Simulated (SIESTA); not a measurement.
The system is NbAl3.

```
CELL_PARAMETERS angstrom
-1.91698 1.91698 4.29245
1.91698 -1.91698 4.29245
1.91698 1.91698 -4.29245
ATOMIC_POSITIONS crystal
Nb 0.00000 0.00000 0.00000
Al 0.25000 0.75000 0.50000
Al 0.75000 0.25000 0.50000
Al 0.50000 0.50000 0.00000
```

The cell comes from a database or a generator and needn't be the stable form of this composition.

| Item | Value |
| --- | --- |
| Program | SIESTA 5.4.2 |
| Task | single point |
| Functional | PBE |
| Potentials or basis | PseudoDojo 0.4 standard (PBE files) |
| Basis | DZP (energy shift 0.003 Ry; two zetas on semicore shells) |
| Grid cutoff | 800 Ry |
| Energy shift | 0.003 Ry |
| k mesh | 10 × 10 × 10 |
| Occupations | fermi-dirac, width 0.05 eV |
| Spin | no spin polarisation |

On this cell: pressure 2.0 GPa; largest force under 0.003 eV/Å; band gap on the k mesh none (metal or under the smearing width).

The same run follows on a disturbed copy (atoms moved at random, drawn with an rms of 0.05 Å):

```
Nb Al
1.0
    -1.91698    1.91698    4.29245
     1.91698   -1.91698    4.29245
     1.91698    1.91698   -4.29245
Nb Al
1 3
Direct
  0.01252 0.99349 0.00162
  0.26676 0.77860 0.54049
  0.74767 0.25350 0.50668
  0.52260 0.50509 0.01989
```

Problem. What does the disturbed cell give?

Solution. The energy (extrapolated to zero smearing) moves by +18.4 meV/atom; pressure 2.5 GPa; largest force 0.842 eV/Å; band gap on the k mesh none (metal or under the smearing width).

Forces in eV/Å, atoms in the order of the input:
```
Nb   0.738  0.188 -0.259
Al  -0.790 -0.288  0.037
Al   0.233  0.427  0.340
Al  -0.181 -0.327 -0.118
```

Stress tensor (GPa, compression positive):
```
 2.69  0.37  0.25
 0.37  2.26 -0.19
 0.25 -0.19  2.63
```

Caveats: the basis of atomic orbitals isn't converged, which shifts pressures, moduli and gaps.

Time and hardware: of two timed runs behind this (PBE single point; inputs of 4 atoms), the shorter took 6.3 min of wall time and the longer 6.5 min, on one thread of Arm Neoverse V1. Launch command: `siesta < NbAl3.fdf > NbAl3.out 2>&1`. The hosts were shared, so the times are rough.
